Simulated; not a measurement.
Runs of the program on MnO2. The structure is orthorhombic, space group Pmmn (No. 59). Conventional cell: a = 2.904 Å, b = 3.845 Å, c = 6.164 Å, α = 90.00°, β = 90.00°, γ = 90.00°. Mn (site symmetry mm2) has 6 O at 1.83 to 2.05 Å as nearest neighbours. O (site symmetry mm2) is surrounded by 2 Mn at 1.83 Å. O (site symmetry mm2) has 4 Mn at 1.98 to 2.05 Å as nearest neighbours. Measurements of this composition are mostly on another form, of space group No. 136.

| spin | fixed moment (μB) | pressure (GPa) | moment (μB) | largest force (eV/Å) |
| --- | --- | --- | --- | --- |
| collinear, program default start | 0.0 | -16.1 | 0.00 | 2.87 |
| collinear, ferromagnetic start | 16.0 | 80.2 | 16.00 | 6.04 |
| collinear, ferromagnetic start | 4.0 | -11.7 | 4.00 | 1.39 |
| collinear, ferromagnetic start | 10.0 | 23.5 | 10.00 | 2.42 |
| collinear, ferromagnetic start | 2.0 | -14.9 | 2.00 | 2.11 |
| collinear, ferromagnetic start | 12.0 | 42.1 | 12.00 | 3.83 |
| collinear, ferromagnetic start | 8.0 | (a) | 8.00 | 0.82 |
| collinear, ferromagnetic start | 6.0 | (b) | 6.00 | 0.80 |

Alike in all rows: task single point; level PBE; potentials or basis built-in PAW; cell as given; k mesh 8 × 6 × 4; cutoff (eV) 420; smearing fermi-dirac 0.05 eV.

Question: Fill in the values left out.

Answer: (a) 6.2; (b) -7.2.

Caveats: the total moment is fixed, so each spin has its own Fermi level; the thresholds are loose for stress; forces of over 1 eV/Å show positions far from the minimum, so gaps and moduli don't describe the material at rest (some runs); the pressure on the cell as given is tens of GPa (some runs).

Timing: 8 timed runs behind this (PBE single point; inputs of 6 atoms) took 8.3 to 21 s of wall time each (median 17 s), on 2 threads of Arm Neoverse V1. Launch command: `dft run input.yaml --threads 2 --pin off --max-ram 5632MiB --backend cpu --events-out ev --progress --plain --runs-dir out`. The hosts were shared, so the times are rough. The program was a development build.
